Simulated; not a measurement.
## TaRu: frozen-core PAW against all-electron methods

```
Ta Ru
1.0
     3.05300    0.00000    0.00000
     0.00000    3.05300    0.00000
     0.00000    0.00000    3.38900
Ta Ru
1 1
Direct
  0.50000 0.50000 0.50000
  0.00000 0.00000 0.00000
```

Atom numbers follow the list: Ta1, Ru2.

The cell is COD entry 1523017, as deposited and not checked against the literature; nothing was relaxed.

Spin polarisation is left out, and whether a magnetic state lies lower isn't shown here.

All numbers are computed: DFT, PBE, PAW with the program's default frozen-core files, fully relativistic files with spin-orbit coupling; DFT, PBE, all-electron LAPW, Dirac equation with spin-orbit coupling.

For PAW: a Γ-centred 11×11×10 k mesh, Fermi–Dirac smearing of 0.05 eV, cutoff 420 eV, no spin polarisation. LAPW targets a basis error of 0.5 meV/atom. The runs share mesh, smearing and spin set-up. Plane-wave (PAW) pressures include the program's estimate of the Pulay term.

Stress and pressure are positive in compression.

Levels count from the Fermi level.

```
                      quantity     PAW    LAPW
                pressure (GPa)    3.20       ?
               stress xx (GPa)    2.84    2.93
               stress zz (GPa)    3.92    4.05
highest filled level at Γ (eV)  -1.517  -1.517
  lowest empty level at Γ (eV)   0.470   0.471
highest filled level at X (eV)  -0.677  -0.678
  lowest empty level at X (eV)   0.516   0.514
highest filled level at M (eV)  -4.553  -4.552
  lowest empty level at M (eV)   0.253   0.253
```

**Question.** Give the missing entry: row "pressure (GPa)", column "LAPW".

**Answer.** 3.30.

Run times: of two timed runs behind this (inputs of 2 atoms), the shorter needed 36 s of wall time and the longer 15 min, on one thread of AMD EPYC 7R43 (Zen 3). Launch command: `dft run input.yaml --threads 1 --pin off --max-ram 2048MiB --backend cpu --events-out ev --progress --plain --runs-dir out`. The hosts were shared, and the program was a development build.
